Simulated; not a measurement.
Crystal: Bi.

```
Bi
1.0
     4.65841    0.00000    0.00000
     0.00000    4.52639    0.00000
    -0.34597    0.00000    6.51195
Bi
4
Direct
  0.25137 0.25000 0.74873
  0.74863 0.75000 0.25127
  0.24989 0.25000 0.24888
  0.75011 0.75000 0.75112
```

This isn't the form of Bi at room conditions, which is rhombohedral.

Base run:

* Program: an electronic-structure code
* Functional: r2SCAN
* Potentials or basis: all-electron LAPW, scalar-relativistic
* Cutoff: 171 eV (chosen from the basis error)
* Basis error allowed: 0.002 eV/atom
* k mesh: 6 × 6 × 4
* Occupations: fermi-dirac, width 0.05 eV
* Spin: no spin polarisation

Its results: pressure 0.1 GPa.

Problem. The run is repeated on the same cell with these changes: functional from r2SCAN to PBE. What comes out?

Solution. Pressure 1.2 GPa.

Time and hardware: of two timed runs behind this (inputs of 4 atoms), the shorter took 66 s of wall time and the longer 69 s, on 2 threads of Arm Neoverse V2. The hosts were shared, and the program was a development build.
